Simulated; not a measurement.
# NaCSN: field gradients as cell or settings change

Starting from relaxed positions, NaCSN is deformed in several ways, and the gradients at the nuclei are followed. The cell is a structure deposited in the COD.

Computed with an electronic-structure code (DFT, PBE, plane-wave PAW, default files, scalar-relativistic, unless a step's input says otherwise).

1 further run of the same task is left out (it didn't finish).

## 1. The starting structure

It takes space group Pnma (No. 62, orthorhombic). Conventional cell: a = 13.380 Å, b = 4.090 Å, c = 5.660 Å, α = 90.00°, β = 90.00°, γ = 90.00°. Na (site symmetry m) has 3 N at 2.42 to 2.63 Å as nearest neighbours. C (site symmetry m) has 1 N at 1.17 Å as nearest neighbours. S (site symmetry m) has 1 C at 1.66 Å as nearest neighbours. N (site symmetry m) has 1 C at 1.17 Å as nearest neighbours.

Structure file:

```xyz
16
Lattice="13.3800 0.0000 0.0000 0.0000 4.0900 0.0000 0.0000 0.0000 5.6600" Properties=species:S:1:pos:R:3 pbc="T T T"
Na    5.2436    1.0225    5.2847
Na    1.4464    3.0675    2.4547
Na   11.9336    1.0225    3.2053
Na    8.1364    3.0675    0.3753
C     1.5079    1.0225    4.9570
C     5.1821    3.0675    2.1270
C     8.1979    1.0225    3.5330
C    11.8721    3.0675    0.7030
S     2.4833    1.0225    0.6435
S     4.2067    3.0675    3.4735
S     9.1733    1.0225    2.1865
S    10.8967    3.0675    5.0165
N     0.8389    1.0225    3.9994
N     5.8511    3.0675    1.1694
N     7.5289    1.0225    4.4906
N    12.5411    3.0675    1.6606
```

## 2. Relaxation of the positions

Input file input.yaml:

```yaml
crystal:
  lattice:
    - [13.38, 0.0, 0.0]
    - [0.0, 4.09, 0.0]
    - [0.0, 0.0, 5.66]
  atoms:
    - { symbol: Na, position: [0.3919, 0.25, 0.9337] }
    - { symbol: Na, position: [0.1081, 0.75, 0.4337] }
    - { symbol: Na, position: [0.8919, 0.25, 0.5663] }
    - { symbol: Na, position: [0.6081, 0.75, 0.0663] }
    - { symbol: C, position: [0.1127, 0.25, 0.8758] }
    - { symbol: C, position: [0.3873, 0.75, 0.3758] }
    - { symbol: C, position: [0.6127, 0.25, 0.6242] }
    - { symbol: C, position: [0.8873, 0.75, 0.1242] }
    - { symbol: S, position: [0.1856, 0.25, 0.1137] }
    - { symbol: S, position: [0.3144, 0.75, 0.6137] }
    - { symbol: S, position: [0.6856, 0.25, 0.3863] }
    - { symbol: S, position: [0.8144, 0.75, 0.8863] }
    - { symbol: "N", position: [0.0627, 0.25, 0.7066] }
    - { symbol: "N", position: [0.4373, 0.75, 0.2066] }
    - { symbol: "N", position: [0.5627, 0.25, 0.7934] }
    - { symbol: "N", position: [0.9373, 0.75, 0.2934] }
kpoints:
  mp_grid: { grid: [2, 5, 4] }
scf:
  occupations: { method: fermi_dirac, width: 0.02 }
hamiltonian:
  xc: pbe
  pseudopotentials: { kind: paw }
output:
  forces: true
  stress: true
  populations: true
  efg:
    quadrupole_moments_barn: { Na: 0.104, S: -0.0694, "N": 0.02044 }
    contact_densities: true
  write_density: true
  write_potential: true
  elf: true
  volumetric_format: npy
relax:
  f_tol: 0.02
  max_steps: 60
```

Command:

```sh
$ dft run input.yaml --threads 1 --pin off --max-ram 3072MiB --backend cpu --events-out ev --progress --plain --runs-dir out
```

The program printed:

```text
Warning: output.stress: scf.convergence.dr2_threshold = 1e-7 eV (the SCF's general default) is looser than the 1.6e-9 eV advised for a printed stress (1e-10 eV for each atom of the cell: 16). What an SCF threshold leaves in a stress goes as its square root, and in the free energy as the threshold itself, and one threshold admits the most on a small cell: of the crystals measured, under no hybrid functional and no lock of the moments, on runs that ended without the residual-converged pass, on stresses that held no estimate of that error, the worst erred by over 100 MPa in a component at 1e-7 eV an atom and by under 5 at 1e-10. Every solve of this run answers to scf.convergence.dr2_threshold, and the tensor of one is reported: a single SCF on the reported geometry and on this run's grids (its basis.xc_grid and basis.ecutrho_ratio typed), with scf.convergence.dr2_threshold at 1.6e-9 eV or tighter, prints it and tightens no other solve. Else set scf.convergence.dr2_threshold to 1.6e-9 eV or tighter. The threshold is an SCF's pass mark: one that does not reach it within its budget of iterations ends unconverged, or closes short of it on a stop that the run arms, and scf.convergence.dr2_threshold's page says what that costs each kind of run
Warning: RAYON_NUM_THREADS=1 ignored (pool sized by the plan → 1); use --threads N
Engine: dft, aarch64-unknown-linux-gnu
Pseudopotentials: kind: paw
Pseudopotential: Na, paw, valence charge 9, recommended cutoff 420 eV (normal), Na.paw
Pseudopotential: C, paw, valence charge 4, recommended cutoff 420 eV (normal), C.paw
Pseudopotential: S, paw, valence charge 6, recommended cutoff 420 eV (normal), S.paw
Pseudopotential: N, paw, valence charge 5, recommended cutoff 420 eV (normal), N.paw
Functional definition: PBE
  parameter kappa = 0.804
  parameter beta = 0.06672455060314922
  exchange = pbe_x(kappa = kappa, mu = beta*pi^2/3)
  correlation = pbe_c(beta = beta)
Crystal: 16 atoms, lattice volume = 309.739 Å³
Basis set: ecut = 420 eV, 6051 PW (Γ), exchange–correlation on 180×60×80 points (8 copies of the dense FFT grid, shifted against one another)
Bands: 64, of which v1, the nominal top of the filled ones, is band 48 counted from 1 (47 counted from 0)
Symmetry: 8 space group operations
Space group: Pnma (ITA 62), of the structure as read, at distance tolerance 6.8e-5 Å
k-points: 18 of 40
Non-local potential: Na, projectors of the file, l = 0: 3, l = 1: 2, l = 2: 1
Non-local potential: C, projectors of the file, l = 0: 2, l = 1: 2, l = 2: 1
Non-local potential: S, projectors of the file, l = 0: 2, l = 1: 2, l = 2: 2
Non-local potential: N, projectors of the file, l = 0: 2, l = 1: 2, l = 2: 1
PAW form: soft (Blöchl's): semilocal exchange-correlation on the pseudo side does not see the compensation charge
PAW one-centre angular grid: Na, 110 points (default); XC on 64 Gauss nodes
PAW one-centre angular grid: C, 110 points (default); XC on 64 Gauss nodes
PAW one-centre angular grid: S, 110 points (default); XC on 64 Gauss nodes
PAW one-centre angular grid: N, 110 points (default); XC on 64 Gauss nodes
Initial density: superposition of atomic densities (neutral atoms: chi_scale 0, normalization atom), corrected by the library's trained network
Initial wavefunctions: pseudopotential atomic-orbital guess
Functional: x = pbe(κ = 0.804, μ = 0.2195149727645171), c = pbe(β = 0.06672455060314922)
SCF iter   1: F=—  HF=-12099.266520 eV  |F-HF|=—  |Δ(HF+E_count)|=         —  Δρ=8.32e-4  dr2=9.02e-4  ethr=1.77e-3  ⟨swp⟩=6.7  Hψ=4815  notcnv=0  defer=6
preconditioner: auto → Resta (q_TF=auto, 2.244 Å⁻¹)  ε∞=3.0  [insulator: Δε(μ)=4.202 eV  Ē_g=11.866 eV  σ=0.020 eV  W_gap=1.00  n_scr=62 (ndim 8)  ℏωp=16.9 eV  f_vac=0.088  D(μ)=0.00/eV (n_scr^D=0)  ε∞_Penn≈3.0]
SCF iter   2: F=—  HF=-12099.271599 eV  |F-HF|=—  |Δ(HF+E_count)|=   5.08e-3  Δρ=5.02e-4  dr2=4.17e-4  ethr=9.40e-7  ⟨swp⟩=3.0  Hψ=2626  notcnv=0  defer=98
SCF iter   3: F=—  HF=-12099.274751 eV  |F-HF|=—  |Δ(HF+E_count)|=   3.15e-3  Δρ=2.23e-4  dr2=6.14e-5  ethr=4.34e-7  ⟨swp⟩=2.1  Hψ=1787  notcnv=0  defer=98
SCF iter   4: F=—  HF=-12099.275598 eV  |F-HF|=—  |Δ(HF+E_count)|=   8.47e-4  Δρ=8.64e-5  dr2=2.52e-5  ethr=6.40e-8  ⟨swp⟩=2.1  Hψ=1602  notcnv=0  defer=98
iter 5 did not close the SCF: its close was put off for the readings that it lacked (scf_convergence_deferred on its scf_iter line)
SCF iter   5: F=-12099.275599 eV  HF=-12099.275601 eV  |F-HF|=2.05e-6  |Δ(HF+E_count)|=   3.19e-6  Δρ=4.69e-5  dr2=6.76e-6  ethr=2.63e-8  ⟨swp⟩=2.0  Hψ=1567  notcnv=0  defer=98
SCF iter   6: F=-12099.275603 eV  HF=-12099.275602 eV  |F-HF|=3.44e-7  |Δ(HF+E_count)|=   1.23e-6  Δρ=1.31e-5  dr2=5.69e-7  ethr=7.04e-9  ⟨swp⟩=7.7  Hψ=7575  notcnv=0
SCF 1 converged in 6 iterations: F = -12099.275603 eV  dr2 = 5.69e-7
relax step   1: F+E_penalty+E_count = -12099.27560269 eV  Δ(F+E_penalty+E_count) = +0.000e0 eV  max|allowed force component| = 1.884e0 eV/Å  Δτ_max = 0.0000 Å  (6 SCF iters, dr2 threshold 1.00e-5 eV, accepted)
[... 11 lines left out ...]
relax step   2: F+E_penalty+E_count = -12099.35932727 eV  Δ(F+E_penalty+E_count) = -8.372e-2 eV  max|allowed force component| = 5.762e-1 eV/Å  Δτ_max = 0.0482 Å  (6 SCF iters, dr2 threshold 1.00e-4 eV, accepted)
[... 7 lines left out ...]
relax step   3: F+E_penalty+E_count = -12099.38191415 eV  Δ(F+E_penalty+E_count) = -2.259e-2 eV  max|allowed force component| = 1.392e-1 eV/Å  Δτ_max = 0.0543 Å  (5 SCF iters, dr2 threshold 2.07e-5 eV, accepted)
[... 8 lines left out ...]
relax step   4: F+E_penalty+E_count = -12099.38546935 eV  Δ(F+E_penalty+E_count) = -3.555e-3 eV  max|allowed force component| = 4.147e-2 eV/Å  Δτ_max = 0.0259 Å  (6 SCF iters, dr2 threshold 1.21e-6 eV, accepted)
[... 8 lines left out ...]
relax step   5: F+E_penalty+E_count = -12099.38574599 eV  Δ(F+E_penalty+E_count) = -2.766e-4 eV  max|allowed force component| = 9.851e-3 eV/Å  Δτ_max = 0.0050 Å  (6 SCF iters, accepted)
NSCF: frozen V_eff on 18 k-points
the band table was solved once a step of the walk had ended and its energy, with any forces and stress, was formed, with the checks that follow a solve (5933 applications of the Hamiltonian). They found nothing against the state; the energy, forces and stress were not computed again (output.eigenvalues in the input reference)
SCF converged after 6 iterations
Free energy (F): -12099.385746 eV
Harris-Foulkes:  -12099.385746 eV  (|F-HF|=1.61e-8)
Internal energy: -12099.385746 eV  (E = F + TS)
E sigma→0 (E₀):  -12099.385746 eV
Fermi energy:    3.570027 eV
--- Per-component energies (eV) ---
  E_band       = -1178.535616
  E_kinetic    = 1776.997885
  E_local      = -8298.629466  (includes V_loc(G=0)·N_el)
  E_nonlocal   = 874.990250
  E_hartree    = 2915.759470
  E_xc         = -968.183819
  E_vxc        = -1080.490758  (∫ρ·V_xc dr)
  E_paw        = -4360.582509  (= ΣΔE_a)
  E_vpaw       = -282.925229  (= ΣTr[D̂ρ^β])
  E_aug_tail   = 0.000275  (compensation charges beyond the density's cutoff)
  E_ewald      = -4039.737832
  E_smearing   = -0.000000  (= −TS)
  E_closure    = -0.000000  (closes the sum)
  Σ components = -12099.385746   (vs F -12099.385746, Δ=0.00e0)
--- Forces (eV/Å), atoms counted from 1 ---
  atom   1  Na    -0.00093639     0.00000000    -0.00266486
  atom   2  Na     0.00093639     0.00000000    -0.00266486
  atom   3  Na    -0.00093639     0.00000000     0.00266486
  atom   4  Na     0.00093639     0.00000000     0.00266486
  atom   5  C     -0.00915521     0.00000000     0.00219545
  atom   6  C      0.00915521     0.00000000     0.00219545
  atom   7  C     -0.00915521     0.00000000    -0.00219545
  atom   8  C      0.00915521     0.00000000    -0.00219545
  atom   9  S     -0.00037974     0.00000000    -0.00345226
  atom  10  S      0.00037974     0.00000000    -0.00345226
  atom  11  S     -0.00037974     0.00000000     0.00345226
  atom  12  S      0.00037974     0.00000000     0.00345226
  atom  13  N      0.00985124     0.00000000    -0.00220428
  atom  14  N     -0.00985124     0.00000000    -0.00220428
  atom  15  N      0.00985124     0.00000000     0.00220428
  atom  16  N     -0.00985124     0.00000000     0.00220428
  max |Σ_I F_I| component: 1.73e-18 eV/Å
--- Stress (GPa, compression-positive) ---
        0.695002       0.000000       0.000000
        0.000000       0.473977       0.000000
        0.000000       0.000000       0.463615
  P = ⅓ Tr σ = 0.5442 GPa (5.442 kbar)
--- PAW observables at the nuclei: V_zz in 10²¹ V/m², potentials from the cell's mean, atoms counted from 1 ---
  atom   1  Na V_zz =    +0.437969   η = 0.8752   by run symmetry: allowed   C_q = +1.1014 MHz
            electrostatic potential = -974.445197 V   contact ρ = 5904.213642 e/Å³
  atom   2  Na V_zz =    +0.437969   η = 0.8752   by run symmetry: allowed   C_q = +1.1014 MHz
            electrostatic potential = -974.445197 V   contact ρ = 5904.213642 e/Å³
  atom   3  Na V_zz =    +0.437969   η = 0.8752   by run symmetry: allowed   C_q = +1.1014 MHz
            electrostatic potential = -974.445197 V   contact ρ = 5904.213642 e/Å³
  atom   4  Na V_zz =    +0.437969   η = 0.8752   by run symmetry: allowed   C_q = +1.1014 MHz
            electrostatic potential = -974.445197 V   contact ρ = 5904.213642 e/Å³
  atom   5  C  V_zz =    -3.230046   η = 0.0498   by run symmetry: allowed
            electrostatic potential = -408.067277 V   contact ρ = 869.568713 e/Å³
  atom   6  C  V_zz =    -3.230046   η = 0.0498   by run symmetry: allowed
            electrostatic potential = -408.067277 V   contact ρ = 869.568713 e/Å³
  atom   7  C  V_zz =    -3.230046   η = 0.0498   by run symmetry: allowed
            electrostatic potential = -408.067277 V   contact ρ = 869.568713 e/Å³
  atom   8  C  V_zz =    -3.230046   η = 0.0498   by run symmetry: allowed
            electrostatic potential = -408.067277 V   contact ρ = 869.568713 e/Å³
  atom   9  S  V_zz =   +22.004327   η = 0.0399   by run symmetry: allowed   C_q = -36.9251 MHz
            electrostatic potential = -1627.785165 V   contact ρ = 19767.080998 e/Å³
  atom  10  S  V_zz =   +22.004327   η = 0.0399   by run symmetry: allowed   C_q = -36.9251 MHz
            electrostatic potential = -1627.785165 V   contact ρ = 19767.080998 e/Å³
  atom  11  S  V_zz =   +22.004327   η = 0.0399   by run symmetry: allowed   C_q = -36.9251 MHz
            electrostatic potential = -1627.785165 V   contact ρ = 19767.080998 e/Å³
  atom  12  S  V_zz =   +22.004327   η = 0.0399   by run symmetry: allowed   C_q = -36.9251 MHz
            electrostatic potential = -1627.785165 V   contact ρ = 19767.080998 e/Å³
  atom  13  N  V_zz =    -3.861868   η = 0.0482   by run symmetry: allowed   C_q = -1.9087 MHz
            electrostatic potential = -508.684524 V   contact ρ = 1416.610070 e/Å³
  atom  14  N  V_zz =    -3.861868   η = 0.0482   by run symmetry: allowed   C_q = -1.9087 MHz
            electrostatic potential = -508.684524 V   contact ρ = 1416.610070 e/Å³
  atom  15  N  V_zz =    -3.861868   η = 0.0482   by run symmetry: allowed   C_q = -1.9087 MHz
            electrostatic potential = -508.684524 V   contact ρ = 1416.610070 e/Å³
  atom  16  N  V_zz =    -3.861868   η = 0.0482   by run symmetry: allowed   C_q = -1.9087 MHz
            electrostatic potential = -508.684524 V   contact ρ = 1416.610070 e/Å³
--- Band table (eV; the first three rows and the last of 18) ---
  k-point 0: bands = ["-48.6096", "-48.6096", "-48.6082", "-48.6082", "-20.5449", "-20.5443", "-20.5440", "-20.5438", "-20.5304", "-20.5302", "-20.5264", "-20.5262", "-20.5173", "-20.5172", "-20.5127", "-20.5114", "-15.5804", "-15.5591", "-15.5197", "-15.5019", "-11.8636", "-11.8429", "-11.7004", "-11.6884", "-4.6842", "-4.6473", "-4.4945", "-4.4649", "-2.8980", "-2.6766", "-2.3392", "-2.2556", "-2.2132", "-2.2089", "-2.1484", "-2.0909", "-2.0640", "-1.9316", "-1.9149", "-1.8620", "-0.0856", "0.3160", "0.5705", "1.0236", "1.2162", "1.2333", "1.4587", "1.4887", "5.7885", "6.3613", "6.3674", "6.4791", "6.5069", "6.6478", "6.8727", "6.9872", "7.0006", "7.0244", "7.0664", "7.2623", "7.6524", "8.3581", "8.7331", "8.7376"]
[... 3 lines left out ...]
--- Relaxed structure (5 steps of the walk, 5 accepted, 0 SCFs on fresh bases) ---
  F+E_penalty+E_count = -12099.38574599 eV   max|allowed force component| = 9.851e-3 eV/Å
  atoms:
    - { symbol: Na, position: [0.3949500345476572, 0.25, 0.9374644271455296] }
    - { symbol: Na, position: [0.1050499654523428, 0.75, 0.43746442714552963] }
    - { symbol: Na, position: [0.8949500345476573, 0.25, 0.5625355728544704] }
    - { symbol: Na, position: [0.6050499654523429, 0.75, 0.06253557285447035] }
    - { symbol: C, position: [0.11590888750135525, 0.25, 0.8739179806198256] }
    - { symbol: C, position: [0.3840911124986448, 0.75, 0.3739179806198257] }
    - { symbol: C, position: [0.6159088875013552, 0.25, 0.6260820193801744] }
    - { symbol: C, position: [0.8840911124986448, 0.75, 0.12608201938017438] }
    - { symbol: S, position: [0.18510878982649367, 0.25, 0.1122663135055027] }
    - { symbol: S, position: [0.3148912101735063, 0.75, 0.6122663135055026] }
    - { symbol: S, position: [0.6851087898264937, 0.25, 0.3877336864944974] }
    - { symbol: S, position: [0.8148912101735064, 0.75, 0.8877336864944972] }
    - { symbol: N, position: [0.06684877629797932, 0.25, 0.6992367179395437] }
    - { symbol: N, position: [0.4331512237020207, 0.75, 0.19923671793954367] }
    - { symbol: N, position: [0.5668487762979794, 0.25, 0.8007632820604564] }
    - { symbol: N, position: [0.9331512237020209, 0.75, 0.3007632820604564] }
--- Löwdin populations: 16 sites ---
  site symbol       q [e]
     0     Na      8.2779
     1     Na      8.2779
     2     Na      8.2779
     3     Na      8.2779
     4      C      3.9629
     5      C      3.9629
     6      C      3.9629
     7      C      3.9629
     8      S      6.1625
     9      S      6.1625
    10      S      6.1625
    11      S      6.1625
    12      N      5.4336
    13      N      5.4336
    14      N      5.4336
    15      N      5.4336
  spilling = 0.006800 (of n_electrons = 96.000000)
```

It took 2.2 min on 1 thread of an Arm CPU, shared host; peak memory 0.66 GiB.

The steps of the relaxation:

```tsv
step	energy change (eV)	largest force component (eV/Å)
1	0.0000	1.884
2	-0.0837	0.576
3	-0.1063	0.139
4	-0.1099	0.041
5	-0.1101	0.010
```

Atom 15 and its like (N) moved farthest, 0.069 Å; the mean move was 0.043 Å.

State: gap on the mesh 4.16 eV, largest force 0.010 eV/Å, pressure 0.5 GPa.

The printed gradients, by site:

| site | atoms | first shell | V_zz (10²¹ V/m²) | η | C_Q (MHz) |
| --- | --- | --- | --- | --- | --- |
| Na | 1, 2, 3, 4 | 3 N at 2.43–2.58 Å, 3 S at 2.95–2.98 Å | 0.44 | 0.88 | 1.10 (²³Na) |
| C | 5, 6, 7, 8 | 1 N at 1.19 Å, 1 S at 1.64 Å, angle 179°; also 2 Na at 3.21 Å | -3.23 | 0.05 | – |
| S | 9, 10, 11, 12 | 1 C at 1.64 Å; also 3 Na at 2.95–2.98 Å | 22.0 | 0.04 | -36.9 (³³S) |
| N | 13, 14, 15, 16 | 1 C at 1.19 Å; also 3 Na at 2.43–2.58 Å | -3.86 | 0.05 | -1.91 (¹⁴N) |

C_Q = eQV_zz/h, which is 24.18 MHz for Q = 1 b and V_zz = 10²¹ V/m²; η = (V_xx − V_yy)/V_zz. Nuclear quadrupole moments: year-2017 set (Pyykkö). A dash under C_Q marks elements without a common quadrupolar isotope.

Direction of the V_zz axis (Cartesian unit vector):

```tsv
site	atom	x	y	z
Na	1	0.14	0.00	0.99
C	5	0.57	0.00	0.82
S	9	0.57	0.00	0.82
N	13	0.57	0.00	0.83
```

Density in a lattice plane of the grid's cell (edges 13.38 and 5.66 Å, at 0.250 of the third edge), which holds Na and C and S and N.

Values in e/Å³, 6 rows by 12 columns:
```
0.14 2.38 0.65 0.04 0.10 1.40 0.47 3.19 0.11 0.02 0.03 0.01
0.43 3.16 0.11 0.02 0.03 0.01 0.15 2.41 0.65 0.04 0.09 1.52
0.06 0.17 0.02 0.01 0.02 0.01 0.02 0.48 1.32 0.43 0.19 6.20
0.01 0.04 0.19 0.06 0.01 0.01 0.01 0.14 0.98 0.58 0.02 0.02
0.01 0.14 1.02 0.58 0.02 0.02 0.01 0.03 0.19 0.05 0.01 0.01
0.02 0.48 1.36 0.42 0.22 6.02 0.06 0.16 0.02 0.01 0.02 0.01
```
Columns run along the first of these edges and rows up along the second, over one cell in 12 and 6 even steps from the bottom left corner. Atoms in the plane (fractional): Na at (0.39, 0.94), Na at (0.89, 0.56), C at (0.12, 0.87), C at (0.62, 0.63), S at (0.19, 0.11), S at (0.69, 0.39), N at (0.07, 0.70), N at (0.57, 0.80).

ELF in the same plane.

Ten even steps from '0' (0.00) to '9' (0.91):
```
476184302661898720000000
866860000000866861000000
898720000000476084302660
187200000000037977941661
000242000000005813970000
006998720000006998720000
005813970000000242000000
037988941661287200000000
```
Columns run along the first of these edges and rows up along the second, over one cell in 24 and 8 even steps from the bottom left corner. Atoms in the plane (fractional): Na at (0.39, 0.94), Na at (0.89, 0.56), C at (0.12, 0.87), C at (0.62, 0.63), S at (0.19, 0.11), S at (0.69, 0.39), N at (0.07, 0.70), N at (0.57, 0.80).

Both are smooth fields of the valence electrons: close to the nuclei they are not physical.

Outside the cores ELF peaks at 0.94 in the shell around S, 1.0 Å from S; 0.94 beside S, off the lines to its neighbours, 0.9 Å from S; 0.93 beside N, off the lines to its neighbours, 0.7 Å from N.

[end of part 1 of 4]
